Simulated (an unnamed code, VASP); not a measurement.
**One calculation of Li, two programs**

INCAR

```
SYSTEM = Li
ALGO     = Normal         ! electronic algorithm
EDIFF    = 1E-8           ! SCF threshold, eV
ENCUT    = 520            ! plane-wave cutoff, eV
GGA      = PE             ! functional
ISIF     = 2              ! what is computed and relaxed
ISMEAR   = -1             ! smearing method
LASPH    = .TRUE.         ! aspherical terms in the spheres
LCHARG   = .FALSE.        ! write CHGCAR
LEFG     = .TRUE.       
LREAL    = .FALSE.        ! projectors in reciprocal space
LWAVE    = .FALSE.        ! write WAVECAR
NBANDS   = 8              ! bands
NELM     = 80             ! most SCF steps
PREC     = Accurate       ! precision mode
SIGMA    = 0.08           ! smearing width, eV
```

File KPOINTS:

```
k-points
0
G
  15 15 15
  0 0 0
```

POSCAR

```
Li
1.0
   -1.7500000000      1.7500000000      1.7500000000
    1.7500000000     -1.7500000000      1.7500000000
    1.7500000000      1.7500000000     -1.7500000000
Li
1
Direct
    0.0000000000      0.0000000000      0.0000000000
```

Input for the unnamed code:

```yaml
crystal:
  lattice:
    - [-1.75, 1.75, 1.75]
    - [1.75, -1.75, 1.75]
    - [1.75, 1.75, -1.75]
  atoms:
    - { symbol: Li, position: [0.0, 0.0, 0.0] }
kpoints:
  mp_grid: { grid: [15, 15, 15] }
  band_path:
    path:
      - [0.0, 0.0, 0.0]
      - [0.5, -0.5, 0.5]
      - [0.0, 0.0, 0.5]
      - [0.0, 0.0, 0.0]
      - [0.25, 0.25, 0.25]
      - [0.5, -0.5, 0.5]
      - [0.25, 0.25, 0.25]
      - [0.0, 0.0, 0.5]
    npoints: 14
scf:
  occupations: { method: fermi_dirac, width: 0.08 }
hamiltonian:
  xc: pbe
  pseudopotentials: { kind: paw }
output:
  forces: true
  stress: true
  eigenvalues: true
  efg: { contact_densities: true }
  populations: true
  bader: true
  dos: { projected: true, de: 0.2, e_range: [-14, 8] }
  write_density: true
  write_potential: true
  elf: true
  volumetric_format: npy
```

Alike in both runs: task electric field gradients; functional PBE; k mesh 15 × 15 × 15; occupations fermi-dirac, width 0.08 eV; no spin polarisation.

|  | VASP | unnamed code |
| --- | --- | --- |
| version | VASP 6.6.1 | unnamed code |
| potentials or method | VASP PAW PBE potentials, release 64 (Li_sv) | PAW with the unnamed code's default frozen-core files, scalar-relativistic |
| plane-wave cutoff (eV) | 520 | 420 |
| valence electrons in the cell | 3 | 3 |

|  | VASP | unnamed code | unnamed code less VASP |
| --- | --- | --- | --- |
| Vzz of the field gradient on the site that differs most (V/Å²) | 0.0 | 0.0 | -0.01 |

Run times:

- unnamed code: 96 s of wall time on 1 thread of an Intel Xeon Platinum 8488C (Sapphire Rapids), started by `dft run input.yaml --threads 1 --pin off --max-ram 3072MiB --backend cpu --events-out ev --progress --plain --runs-dir out`.

Each time is that of a single run on a host shared with other jobs, which can slow it. A time includes anything else that the run computed. The unnamed code was a development build.
